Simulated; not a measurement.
# NiP2: magnetic states

Aim, for NiP2: make a base run at the listed cell, then find which magnetic order is lowest.

Method: DFT PBE, scalar-relativistic, plane waves, PAW for the base; runs at other levels say so in their headings and inputs.

## (1) Starting point

Symmetry: C2/c, No. 15, monoclinic system. The conventional cell has a = 6.366 Å, b = 5.615 Å, c = 5.632 Å, α = 90.00°, β = 119.56°, γ = 90.00°. Around Ni (site symmetry -1) lie 4 P at 2.21 Å. P (site symmetry 1) has 2 Ni at 2.21 Å and 2 P at 2.22 Å as nearest neighbours.

As a file:

```
Ni P
1.0
     3.18300   -2.80750    0.00000
     3.18300    2.80750    0.00000
    -2.77813    0.00000    4.89861
Ni P
2 4
Direct
  0.50000 0.00000 0.00000
  0.00000 0.50000 0.50000
  0.91630 0.68610 0.16370
  0.31390 0.08370 0.33630
  0.08370 0.31390 0.83630
  0.68610 0.91630 0.66370
```

The structure comes from the Crystallography Open Database; it is used as listed.

## (2) Probe: one point at the start

input.yaml

```yaml
crystal:
  lattice:
    - [3.183, -2.8075, 0.0]
    - [3.183, 2.8075, 0.0]
    - [-2.77813, 0.0, 4.89861]
  atoms:
    - { symbol: Ni, position: [0.5, 0.0, 0.0], spin: 2.0 }
    - { symbol: Ni, position: [0.0, 0.5, 0.5], spin: 2.0 }
    - { symbol: P, position: [0.9163, 0.6861, 0.1637] }
    - { symbol: P, position: [0.3139, 0.0837, 0.3363] }
    - { symbol: P, position: [0.0837, 0.3139, 0.8363] }
    - { symbol: P, position: [0.6861, 0.9163, 0.6637] }
basis:
  ecutwfc: 420
kpoints:
  mp_grid: { grid: [4, 4, 4] }
hamiltonian:
  xc: pbe
scf:
  occupations: { method: gaussian, width: 0.1 }
output:
  forces: true
  stress: true
  eigenvalues: true
  populations: true
magnetization:
  spin_polarized: true
```

The log of the run, shortened:

```text
Warning: RAYON_NUM_THREADS=2 ignored (pool sized by the plan → 2); use --threads N
[...]
Pseudopotentials: kind: paw
Pseudopotential: Ni, paw, valence charge 18, recommended cutoff 420 eV (normal), Ni.paw
Pseudopotential: P, paw, valence charge 5, recommended cutoff 420 eV (normal), P.paw
Functional definition: PBE
[...]
Crystal: 6 atoms, lattice volume = 87.551 Å³
Basis set: ecut = 420 eV, 1695 PW (Γ), exchange–correlation on 60×60×80 points (8 copies of the dense FFT grid, shifted against one another)
Bands: 36, of which v1, the nominal top of the filled ones, is band 28 counted from 1 (27 counted from 0)
Symmetry: 4 space group operations
Space group: C2/c (ITA 15), of the structure as read, at distance tolerance 4.4e-5 Å
Magnetic group: BNS 15.85 (UNI 92), of the structure as read, at distance tolerance 4.4e-5 Å
k-points: 24 of 64
[...]
Starting moments: Σ|m| = 4 μB on 2 of 6 sites
[...]
SCF iter   1: F=—  HF=-14702.462881 eV  |F-HF|=—  |Δ(HF+E_count)|=         —  Δρ=1.36e-1 (↑1.36e-1 ↓1.27e-1)  dr2=1.72e0  dr2_m=1.29e1  M=0.091 μB ∫|m|=0.673 μB  β_m=0.30  ethr=3.05e-3  ⟨swp⟩=1.0  Hψ=10437  notcnv=0
[...]
spin=Collinear: Kerker preconditioning applied to the charge; magnetization (m = ρ↑ − ρ↓) channel mixes plain (no charge-response kernel on spin).
[...]
spin=Collinear: Resta preconditioning applied to the charge; magnetization (m = ρ↑ − ρ↓) channel mixes plain (no charge-response kernel on spin).
[...]
WARN: the starting moments were not kept: the SCF closed with an absolute magnetisation of 2.4e-7 μB, where they sum to 4 μB in size (2 sites). That is at most 0.1 of that sum. Measured as dr2_m measures the in/out step, that magnetisation stands 1.7e-14 eV from none, at or under the [...]
SCF converged after 13 iterations
Magnetization: -0.0000 μB (28.0000 up, 28.0000 down)
Absolute magnetization: 0.0000 μB (∫|ρ↑−ρ↓|, with the PAW one-centre terms)
Spin contamination: 0.0000 ħ² per cell (⟨S²⟩ above its minimum at these occupations)
Per-site moments (μB) at R_I (Å): [(-4.5168757945916875e-8, 0.9095879533216593), (-4.51687579051272e-8, 0.9095879533216593), (-7.786897829564775e-10, 0.9095879533216593), (-7.786895936311404e-10, 0.9095879533216593), (-7.78689745967071e-10, 0.9095879533216593), (-7.786896576839251e-10, [...]
Free energy (F): -14704.469023 eV
[...]
E sigma→0 (E₀):  -14704.469020 eV
Entropy (-TS):   -0.000005 eV (-0.001 meV/atom)
Fermi energy:    11.278106 eV
[...]
--- Forces (eV/Å), atoms counted from 1 ---
  atom   1  Ni     0.00000000     0.00000000     0.00000000
  atom   2  Ni    -0.00000000     0.00000000     0.00000000
  atom   3  P     -0.16986408     0.11608862     0.12308537
  atom   4  P      0.16986408     0.11608862    -0.12308537
  atom   5  P      0.16986408    -0.11608862    -0.12308537
  atom   6  P     -0.16986408    -0.11608862     0.12308537
[...]
--- Stress (GPa, compression-positive) ---
        2.538655       0.000000       0.994194
        0.000000       1.059142      -0.000000
        0.994194      -0.000000       1.285340
  P = ⅓ Tr σ = 1.6277 GPa (16.277 kbar)
--- Band table (eV; the first three rows and the last of 48) ---
[...]
--- Löwdin populations: 6 sites ---
  site symbol       q [e]    m [muB]
     0     Ni     17.5848    -0.0000
     1     Ni     17.5848    -0.0000
     2      P      5.0390     0.0000
     3      P      5.0390     0.0000
     4      P      5.0390     0.0000
     5      P      5.0390     0.0000
  spilling = 0.012045 (of n_electrons = 56.000000)
```

It took 17 s on 2 threads of an Arm CPU, shared host; peak memory 0.49 GiB.

Site by site:

```csv
atom,Löwdin electrons
Ni1,17.58
Ni2,17.58
P3,5.04
P4,5.04
P5,5.04
P6,5.04
```

The Löwdin counts miss 0.67 of the 56 electrons, which the atomic orbitals do not span, so they are no charges.

Read-out: pressure 1.6 GPa, largest force 0.24 eV/Å, gap on this mesh 0.52 eV. By this gap the next run takes a mesh of 10×10×8 and a smearing of 0.02 eV.

## (3) The base run, for reference

input.yaml

```yaml
crystal:
  lattice:
    - [3.183, -2.8075, 0.0]
    - [3.183, 2.8075, 0.0]
    - [-2.77813, 0.0, 4.89861]
  atoms:
    - { symbol: Ni, position: [0.5, 0.0, 0.0] }
    - { symbol: Ni, position: [0.0, 0.5, 0.5] }
    - { symbol: P, position: [0.9163, 0.6861, 0.1637] }
    - { symbol: P, position: [0.3139, 0.0837, 0.3363] }
    - { symbol: P, position: [0.0837, 0.3139, 0.8363] }
    - { symbol: P, position: [0.6861, 0.9163, 0.6637] }
basis:
  ecutwfc: 420
kpoints:
  mp_grid: { grid: [10, 10, 8] }
hamiltonian:
  xc: pbe
scf:
  occupations: { method: gaussian, width: 0.02 }
output:
  forces: true
  stress: true
  eigenvalues: true
  populations: true
```

The log of the run, shortened:

```text
Warning: RAYON_NUM_THREADS=2 ignored (pool sized by the plan → 2); use --threads N
[...]
Pseudopotentials: kind: paw
Pseudopotential: Ni, paw, valence charge 18, recommended cutoff 420 eV (normal), Ni.paw
Pseudopotential: P, paw, valence charge 5, recommended cutoff 420 eV (normal), P.paw
Functional definition: PBE
[...]
Crystal: 6 atoms, lattice volume = 87.551 Å³
Basis set: ecut = 420 eV, 1695 PW (Γ), exchange–correlation on 60×60×80 points (8 copies of the dense FFT grid, shifted against one another)
Bands: 34, of which v1, the nominal top of the filled ones, is band 28 counted from 1 (27 counted from 0)
Symmetry: 4 space group operations
Space group: C2/c (ITA 15), of the structure as read, at distance tolerance 4.4e-5 Å
k-points: 227 of 800
[...]
SCF iter   1: F=—  HF=-14704.477713 eV  |F-HF|=—  |Δ(HF+E_count)|=         —  Δρ=1.07e-2  dr2=2.17e-2  ethr=1.77e-3  ⟨swp⟩=8.3  Hψ=38555  notcnv=0  defer=1
[...]
SCF converged after 7 iterations
Free energy (F): -14704.466351 eV
[...]
E sigma→0 (E₀):  -14704.466351 eV
Fermi energy:    11.234445 eV
[...]
--- Forces (eV/Å), atoms counted from 1 ---
  atom   1  Ni     0.00000000     0.00000000     0.00000000
  atom   2  Ni     0.00000000     0.00000000     0.00000000
  atom   3  P     -0.17170317     0.11468607     0.12355939
  atom   4  P      0.17170317     0.11468607    -0.12355939
  atom   5  P      0.17170317    -0.11468607    -0.12355939
  atom   6  P     -0.17170317    -0.11468607     0.12355939
[...]
--- Stress (GPa, compression-positive) ---
        2.604854       0.000000       0.936300
        0.000000       0.983387      -0.000000
        0.936301      -0.000000       1.172495
  P = ⅓ Tr σ = 1.5869 GPa (15.869 kbar)
--- Band table (eV; the first three rows and the last of 227) ---
[...]
--- Löwdin populations: 6 sites ---
  site symbol       q [e]
     0     Ni     17.5846
     1     Ni     17.5846
     2      P      5.0388
     3      P      5.0388
     4      P      5.0388
     5      P      5.0388
  spilling = 0.012068 (of n_electrons = 56.000000)
```

It took 48 s on 2 threads of an Arm CPU, shared host; peak memory 0.75 GiB.

By site:

```csv
atom,Löwdin electrons
Ni1,17.58
Ni2,17.58
P3,5.04
P4,5.04
P5,5.04
P6,5.04
```

The Löwdin counts miss 0.68 of the 56 electrons, which the atomic orbitals do not span, so they are no charges.

This run gives -2450.7444 eV/atom at zero smearing, pressure 1.59 GPa, largest force 0.241 eV/Å and a gap of 0.33 eV on the mesh.

## (4) Start: large parallel starting moments

Edit input.yaml of step 3 so:

```diff
@@ -6,4 +6,4 @@
   atoms:
-    - { symbol: Ni, position: [0.5, 0.0, 0.0] }
-    - { symbol: Ni, position: [0.0, 0.5, 0.5] }
+    - { symbol: Ni, position: [0.5, 0.0, 0.0], spin: 3.5 }
+    - { symbol: Ni, position: [0.0, 0.5, 0.5], spin: 3.5 }
     - { symbol: P, position: [0.9163, 0.6861, 0.1637] }
@@ -25 +25,3 @@
   populations: true
+magnetization:
+  spin_polarized: true
```

The log of the run, shortened:

```text
Warning: where an SCF of this run starts from atoms to list the orders of its open shells, Ni (sites 0, 1, from 0) starts with 2.00 μB on its 3d shell, in the place of the 3.50 μB that the deck gives it: its open shells can hold no more by Hund's first rule. To start from spheres of the [...]
Warning: RAYON_NUM_THREADS=2 ignored (pool sized by the plan → 2); use --threads N
[...]
Pseudopotentials: kind: paw
Pseudopotential: Ni, paw, valence charge 18, recommended cutoff 420 eV (normal), Ni.paw
Pseudopotential: P, paw, valence charge 5, recommended cutoff 420 eV (normal), P.paw
Functional definition: PBE
[...]
Crystal: 6 atoms, lattice volume = 87.551 Å³
Basis set: ecut = 420 eV, 1695 PW (Γ), exchange–correlation on 60×60×80 points (8 copies of the dense FFT grid, shifted against one another)
Bands: 38, of which v1, the nominal top of the filled ones, is band 28 counted from 1 (27 counted from 0)
Symmetry: 4 space group operations
Space group: C2/c (ITA 15), of the structure as read, at distance tolerance 4.4e-5 Å
Magnetic group: BNS 15.85 (UNI 92), of the structure as read, at distance tolerance 4.4e-5 Å
k-points: 227 of 800
[...]
WARN: the starting moments were not kept: the SCF closed with an absolute magnetisation of 3.7e-7 μB, where they sum to 7 μB in size (2 sites). That is at most 0.1 of that sum. Measured as dr2_m measures the in/out step, that magnetisation stands 1.0e-14 eV from none, at or under the [...]
Per-site moments (μB) at R_I (Å): [(-9.186331541139601e-9, 0.9095879533216593), (-9.186331179671798e-9, 0.9095879533216593), (-7.772380683718558e-9, 0.9095879533216593), (-7.77238083409469e-9, 0.9095879533216593), (-7.772380698701167e-9, 0.9095879533216593), (-7.772380848156835e-9, [...]
Free energy (F): -14704.466351 eV
[...]
E sigma→0 (E₀):  -14704.466351 eV
Fermi energy:    11.234444 eV
[...]
--- Forces (eV/Å), atoms counted from 1 ---
  atom   1  Ni     0.00000000     0.00000000     0.00000000
  atom   2  Ni     0.00000000    -0.00000000     0.00000000
  atom   3  P     -0.17172229     0.11467487     0.12354451
  atom   4  P      0.17172229     0.11467487    -0.12354451
  atom   5  P      0.17172229    -0.11467487    -0.12354451
  atom   6  P     -0.17172229    -0.11467487     0.12354451
[...]
--- Stress (GPa, compression-positive) ---
        2.605046       0.000000       0.936280
        0.000000       0.983607      -0.000000
        0.936280      -0.000000       1.172786
  P = ⅓ Tr σ = 1.5871 GPa (15.871 kbar)
--- Band table (eV; the first three rows and the last of 454) ---
[...]
--- Löwdin populations: 6 sites ---
  site symbol       q [e]    m [muB]
     0     Ni     17.5846     0.0000
     1     Ni     17.5846     0.0000
     2      P      5.0388    -0.0000
     3      P      5.0388    -0.0000
     4      P      5.0388    -0.0000
     5      P      5.0388    -0.0000
  spilling = 0.012068 (of n_electrons = 56.000000)
```

Wall time 2.6 min (2 threads of an Arm CPU, shared host); peak memory 1.2 GiB.

Read-out: -2450.7444 eV/atom at zero smearing, pressure 1.59 GPa, largest force 0.241 eV/Å and a gap of 0.33 eV on the mesh. The moments have vanished. The log warns that the starting moments were lost.

(Part 1 of 2 ends here.)
